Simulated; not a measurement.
Barrier of one jump, O in AlP

Theory: DFT PBEsol, scalar-relativistic, plane waves, PAW. Settings: 420 eV cutoff, 2×2×2 k-mesh, Gaussian smearing of 0.02 eV, no spin polarisation.

Host crystal, relaxed:

```xyz
4
Lattice="3.8617 0.0000 0.0000 -1.9308 3.3443 0.0000 0.0000 0.0000 6.3396" Properties=species:S:1:pos:R:3 pbc="T T T"
Al    0.0000    2.2295    0.0006
Al    1.9308    1.1148    3.1704
P     0.0000    2.2295    2.3768
P     1.9308    1.1148    5.5466
```

In a supercell of 32 host sites, interstitial O hops to an equivalent place, moving 1.06 Å between the relaxed ends. Climbing-image nudged elastic band at fixed cell with images 0 (start) to 6 (end), the path measured over all atoms, converged to 0.05 eV/Å; the order of the saddle wasn't checked, and the small cell leaves errors of about a tenth of an eV.

Supercell rows in host cell vectors: 2 2 0; 0 -2 0; 0 0 -2. O was set at (0.000, 0.000, 0.429) of the host cell.

At the relaxed start O has 1 P at 1.63 Å, 1 Al at 1.73 Å, 1 Al at 2.75 Å, 1 P at 2.90 Å, 1 Al at 3.07 Å, 1 P at 3.11 Å.

(1) How high is the barrier, and where does the atom pass?

Answers

(1) 0.46 eV at image 3, where O has 1 P at 1.75 Å, 2 Al at 1.84 Å, 2 P at 3.10 Å, 2 P at 3.19 Å.

Cost: 1 run of about 17 core-minutes, on Intel Xeon Platinum 8488C (Sapphire Rapids) (shared hosts).